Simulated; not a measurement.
LuNiC2:

```
Lu Ni C
1.0
     3.44770    0.00000    0.00000
     0.00000    2.22836    2.95700
     0.00000   -2.22836    2.95700
Lu Ni C
1 1 2
Direct
  0.00000 0.99823 0.99823
  0.50000 0.38891 0.38891
  0.50000 0.54479 0.85307
  0.50000 0.85307 0.54479
```

The cell is a database's computed one.

Base run:

```yaml
Program: an electronic-structure code
Functional: r2SCAN
Potentials_or_basis: built-in PAW
Cutoff: 500 eV
Density_cutoff: 2000 eV
k_mesh: 6 × 6 × 6
Occupations: fermi-dirac, width 0.05 eV
Spin: non-collinear spin, ferromagnetic start, spin-orbit coupling
Starting_moments: "[[0.0, 0.0, 0.0], [0.0, 0.0, 1.0], [0.0, 0.0, 0.0], [0.0, 0.0, 0.0]] μB"
```

Its results: band gap on the k mesh none (metal or under the smearing width); pressure 0.4 GPa; net moment 0.00 μB per cell; largest force 0.107 eV/Å.

Question: The run is repeated on the same cell with these changes: functional from r2SCAN to LDA; cutoff from 500 eV to 420 eV; density cutoff from 2000 eV to 1680 eV. What comes out?

Answer: Band gap on the k mesh none (metal or under the smearing width); pressure -8.3 GPa; net moment 0.00 μB per cell; largest force 0.106 eV/Å.

Caveats: the PAW data sets come from PBE, with cores solved anew for the run's functional, which leaves a small shift of forces and pressure; the magnetic or orbital state may not be the lowest (some runs).

Not every run made on this cell is shown here.

Wall-clock times with 4 atoms in the input: r2SCAN band structure with spin-orbit coupling, 89 s on 2 threads of AMD EPYC 9R45 (Zen 5); LDA band structure with spin-orbit coupling, 2.2 min on 2 threads of Arm Neoverse V1. Each time covers all that its run computed. The hosts were shared, and the program was a development build.
